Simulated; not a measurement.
CoPd:

```
Pd Co
1.0
     1.34593    0.77707    4.29392
    -1.34593    0.77707    4.29392
     0.00000   -1.55415    4.29392
Pd Co
1 1
Direct
  0.50000 0.50000 0.50000
  0.00000 0.00000 0.00000
```

The cell comes from a database or a generator and needn't be the stable form of this composition.

Program: an electronic-structure code. Alike in all runs: task band structure; spin collinear, ferromagnetic start; cell as given; k mesh 11 × 11 × 11; cutoff (eV) 280; smearing fermi-dirac 0.05 eV; basis error allowed 0.001 eV/atom.

Q: Order these runs on this cell by their pressure, lowest first.
A. level PBEsol; potentials or basis all-electron LAPW, inner shells corrected to Dirac's equation
B. level LDA; potentials or basis all-electron LAPW, scalar-relativistic
C. level r2SCAN; potentials or basis all-electron LAPW, scalar-relativistic
D. level PBEsol; potentials or basis all-electron LAPW, non-relativistic

A: B (-16.3 GPa), A (-10.1 GPa), D (-3.0 GPa), C (-1.0 GPa).

Caveats: relativity is left out, which matters for the heavier elements (some runs).

Not every run made on this cell is shown here.

Wall times with 2 atoms in the input: PBEsol band structure (2 runs), 46 to 51 s each; LDA band structure, 53 s; r2SCAN band structure, 12 min. They ran on 2 threads of Arm Neoverse V2. This isn't a like-for-like benchmark. The hosts were shared, so the times are rough. The program was a development build.
